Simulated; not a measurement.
# AlN: the change of energy above lowest point with volume scale

All results are calculated. Free energy against uniform scaling of the volume at fixed shape and fractions; periodic cell, basis, potentials, k mesh and filling as listed.

The cell before it is scaled or strained (space group Fm-3m, No. 225):
```
cell vectors (Å)
   0.0000     1.9690     1.9690
   1.9690     0.0000     1.9690
   1.9690     1.9690     0.0000
atoms (fractions of the cell vectors)
Al  0.00000  0.00000  0.00000
N   0.50000  0.50000  0.50000
```

Settings of every row: functional LDA; dispersion none; potentials PAW; wave cutoff 517.02 eV; density cutoff 2068.1 eV; k mesh 8x8x8; k shift 0x0x0; occupations fixed; smearing width 0 eV; spin none.

```csv
row,volume scale,V (Å³/atom),energy above lowest point (meV/atom)
1,0.94,7.176,102.8
2,0.96,7.328,68.1
3,0.98,7.481,41.4
4,1,7.634,21.9
5,1.02,7.786,?
6,1.04,7.939,1.7
7,1.06,8.092,0
```

Question: what energy above lowest point should row 5 give?

Worked fit of energy above lowest point. Take u = (V_r/V)^(2/3) − 1 with V_r = 7.5575 Å³ an atom, which is twice the finite (Eulerian) strain; such expansions in the strain, on which the Birch-Murnaghan equation of state is built, carry the rest volume and the bulk modulus. The shown rows have u = 0.03514, 0.02077, 0.00681, -0.00669, -0.0323, -0.04453. Least squares give energy above lowest point = 30.75 + 1449.6 × u + 17049 × u² meV/atom; a straight line predicts inner rows, each left out in turn, worse (root mean square 11 against 0.11 meV/atom). The rows lie off it by 0.1, -0.1, 0.0, 0.1, 0.0, 0.0. Its lowest point lies at u = -0.0425, or V = 8.066 Å³ an atom, and the curvature there gives the bulk modulus at fixed shape and fractions, B = (4/9)(1 + u)² E″(u)/V = 276 GPa. The withheld row has u = -0.01966, so the fit gives 30.75 + 1449.6 × (-0.01966) + 17049 × (-0.01966)² = 8.8 meV/atom.

The calculation gave 8.8 meV/atom. The fit meets it to the printed digit.

Timing: 7 timed runs behind this (inputs of 2 atoms) took 0.33 to 0.42 s of wall time each (median 0.34 s), on one thread of Arm Neoverse V1. The hosts were shared with other jobs. The program was a development build.
